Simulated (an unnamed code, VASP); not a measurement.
Al7BH24 (a cell with a defect): VASP beside the unnamed code

```
B Al H
1.0
    -4.43090   -2.55818    3.92480
     4.43090   -2.55818    3.92480
     0.00000    5.11636    3.92480
B Al H
1 7 24
Direct
  0.00000 0.00000 0.00000
  0.50000 0.50000 0.00000
  0.50000 0.00000 0.50000
  0.00000 0.50000 0.50000
  0.50000 0.50000 0.50000
  0.00000 0.00000 0.50000
  0.00000 0.50000 0.00000
  0.50000 0.00000 0.00000
  0.43249 0.57245 0.75004
  0.97183 0.03511 0.78151
  0.92421 0.55060 0.25074
  0.44065 0.06998 0.24843
  0.75004 0.43249 0.57245
  0.25074 0.92421 0.55060
  0.24843 0.44065 0.06998
  0.78151 0.97183 0.03511
  0.57245 0.75004 0.43249
  0.06998 0.24843 0.44065
  0.03511 0.78151 0.97183
  0.55060 0.25074 0.92421
  0.56751 0.42755 0.24996
  0.02817 0.96489 0.21849
  0.07579 0.44940 0.74926
  0.55935 0.93002 0.75157
  0.24996 0.56751 0.42755
  0.74926 0.07579 0.44940
  0.75157 0.55935 0.93002
  0.21849 0.02817 0.96489
  0.42755 0.24996 0.56751
  0.93002 0.75157 0.55935
  0.96489 0.21849 0.02817
  0.44940 0.74926 0.07579
```

Alike in both runs: functional PBE; k mesh 3 × 3 × 3; occupations fermi-dirac, width 0.01 eV; no spin polarisation.

The unnamed code relaxed the structure, and its values are those at the end. VASP's run is a single point on that final structure, the one shown.

|  | VASP | unnamed code |
| --- | --- | --- |
| version | VASP 6.6.1 | unnamed code |
| potentials or method | VASP PAW PBE potentials, release 64 (B, Al, H) | plane-wave PAW, scalar-relativistic |
| plane-wave cutoff (eV) | 520 | 420 |
| valence electrons in the cell | 48 | 48 |

```csv
,VASP,unnamed code,unnamed code less VASP
gap on the k mesh at the Fermi level (eV),0.49,0.50,+0.011
pressure (GPa),-1.3,-1.1,+0.20
rms of the force components (eV/Å),0.011,0.011,0.0000
```

With one functional, cell and mesh, what is left measures potentials, basis and numerics. The unnamed code warned: «stress_scf_threshold_loose».

Time and hardware:

- unnamed code: 41 s of wall time on 1 thread of an Intel Xeon Platinum 8488C (Sapphire Rapids), started by `dft run input.yaml --threads 1 --pin off --max-ram 2560MiB --backend cpu --events-out ev --progress --plain --runs-dir out`.

Each run was timed once on a shared host, so it is rough. The unnamed code's time covers its whole relaxation, of 5 steps. The unnamed code was a development build. These times show the scale of the cost.
